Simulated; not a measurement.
# Magnetovolume behaviour of GdCoC2 (Amm2)

The reference geometry is a structure from the Materials Project; nothing is relaxed.

Settings: PBEsol, 8×8×8 k mesh, Fermi–Dirac smearing of 0.05 eV. PAW means the program on its default frozen-core files; LAPW is all-electron LAPW. Site moments are integrated in spheres about the atoms, whose radii differ between the methods.

The first input and its command:

```yaml
crystal:
  lattice:
    - [3.64299258, 0.0, 0.0]
    - [0.0, 2.241891455, 3.00195004]
    - [0.0, -2.241891455, 3.00195004]
  atoms:
    - { symbol: Gd, position: [0.0, 0.00388472, 0.00388472], spin: -7.0 }
    - { symbol: Co, position: [0.5, 0.38828412, 0.38828412] }
    - { symbol: C, position: [0.5, 0.84968538, 0.54313322] }
    - { symbol: C, position: [0.5, 0.54313322, 0.84968538] }
magnetization:
  spin_polarized: true
kpoints:
  mp_grid: { grid: [8, 8, 8] }
scf:
  occupations: { method: fermi_dirac, width: 0.05 }
hamiltonian:
  xc: pbesol
  pseudopotentials: { kind: paw }
output:
  forces: true
  stress: true
  eigenvalues: true
  populations: true
  write_density: true
  write_potential: true
  elf: true
  volumetric_format: npy
```

Command: `dft run input.yaml --threads 2 --pin off --max-ram 6144MiB --backend cpu --events-out ev --progress --plain --runs-dir out`

The input for «volume scaled by 1.06» by LAPW differs from it in these lines, output keys apart:

```diff
-    - [3.64299258, 0.0, 0.0]
-    - [0.0, 2.241891455, 3.00195004]
-    - [0.0, -2.241891455, 3.00195004]
+    - [3.7144419466, 0.0, 0.0]
+    - [0.0, 2.285861274, 3.060826753]
+    - [0.0, -2.285861274, 3.060826753]
-  pseudopotentials: { kind: paw }
+  pseudopotentials: { kind: all_electron, lapw: { basis_error: 0.001 } }
```

The cell shown is scaled evenly to other volumes, and every spin-polarised run starts from the same moments.

The search for lower states is left at its default.

```json
{"V/V₀": "0.7", "Å³/atom": "8.58", "M PAW (μB/cell)": "6.89", "M LAPW (μB/cell)": "–", "largest site moment, PAW (μB)": "6.68", "P PAW (GPa)": "132.1", "P LAPW (GPa)": "–", "F − F(unpolarised), PAW (meV/atom)": "?"}
{"V/V₀": "0.76", "Å³/atom": "9.32", "M PAW (μB/cell)": "6.92", "M LAPW (μB/cell)": "–", "largest site moment, PAW (μB)": "6.74", "P PAW (GPa)": "84.6", "P LAPW (GPa)": "–", "F − F(unpolarised), PAW (meV/atom)": "-1715"}
{"V/V₀": "0.82", "Å³/atom": "10.05", "M PAW (μB/cell)": "6.94", "M LAPW (μB/cell)": "–", "largest site moment, PAW (μB)": "6.78", "P PAW (GPa)": "?", "P LAPW (GPa)": "–", "F − F(unpolarised), PAW (meV/atom)": "-1766"}
{"V/V₀": "0.88", "Å³/atom": "10.79", "M PAW (μB/cell)": "6.96", "M LAPW (μB/cell)": "6.96", "largest site moment, PAW (μB)": "6.82", "P PAW (GPa)": "26.3", "P LAPW (GPa)": "26.2", "F − F(unpolarised), PAW (meV/atom)": "-1804"}
{"V/V₀": "0.94", "Å³/atom": "11.52", "M PAW (μB/cell)": "6.97", "M LAPW (μB/cell)": "6.97", "largest site moment, PAW (μB)": "6.84", "P PAW (GPa)": "8.6", "P LAPW (GPa)": "8.5", "F − F(unpolarised), PAW (meV/atom)": "-1832"}
{"V/V₀": "1", "Å³/atom": "12.26", "M PAW (μB/cell)": "6.98", "M LAPW (μB/cell)": "6.98", "largest site moment, PAW (μB)": "6.86", "P PAW (GPa)": "-4.3", "P LAPW (GPa)": "-4.3", "F − F(unpolarised), PAW (meV/atom)": "-1851"}
{"V/V₀": "1.06", "Å³/atom": "12.99", "M PAW (μB/cell)": "6.99", "M LAPW (μB/cell)": "6.99", "largest site moment, PAW (μB)": "6.87", "P PAW (GPa)": "-13.6", "P LAPW (GPa)": "-13.7", "F − F(unpolarised), PAW (meV/atom)": "?"}
{"V/V₀": "1.12", "Å³/atom": "13.73", "M PAW (μB/cell)": "6.99", "M LAPW (μB/cell)": "–", "largest site moment, PAW (μB)": "6.88", "P PAW (GPa)": "-20.4", "P LAPW (GPa)": "–", "F − F(unpolarised), PAW (meV/atom)": "-1871"}
{"V/V₀": "1.2", "Å³/atom": "14.71", "M PAW (μB/cell)": "7.00", "M LAPW (μB/cell)": "–", "largest site moment, PAW (μB)": "6.89", "P PAW (GPa)": "-26.6", "P LAPW (GPa)": "–", "F − F(unpolarised), PAW (meV/atom)": "-1875"}
```

Q: Fill in "F − F(unpolarised), PAW (meV/atom)" for the row "1.06".

A: -1864.

Q: What belongs in the row "0.82", column "P PAW (GPa)"?

A: 50.7.

Q: Fill in "F − F(unpolarised), PAW (meV/atom)" for the row "0.7".

A: -1647.

The moments survive down to the smallest volume, V/V₀ = 0.7 at 132 GPa, where the largest is 6.68 μB.

Q: How fast does the largest site moment change with volume about V₀?

A: d ln m/d ln V ≈ ln(6.873/6.840)/ln(1.06/0.94) = 0.04. A value this small marks a localised or saturated moment.

Q: Fit a third-order Birch–Murnaghan equation to the PAW pressures of the magnetic runs between 0.85 and 1.11 V₀. What are the zero-pressure volume and bulk modulus?

A: V = 11.99 Å³/atom (0.978 V₀), B = 200 GPa, B′ = 4.1, with a worst miss of 0.01 GPa. Cell shape and inner coordinates are held, so these aren't the relaxed crystal's values unless symmetry fixes them.

The PAW files were made with PBE; the program remakes their cores once for the run's functional and then keeps them frozen. Without U a semilocal functional puts the f levels too near the Fermi level, which can change moments and the order of magnetic states; site and cell moments are spin moments. Under strong compression frozen cores are worth checking against an all-electron run. Spin–orbit coupling is left out although heavy atoms are present. With open f shells a run can end in a state that isn't the lowest. The magnetic state is the one that this cell and start allow. It needn't be the compound's measured order, which may need a larger cell or be absent.

Cost: 22 timed runs behind this (inputs of 4 atoms) took 6.3 s to 4.6 min of wall time each (median 22 s), on 2 threads of Intel Xeon Platinum 8488C (Sapphire Rapids). The hosts were shared, so the times are rough. The program was a development build.
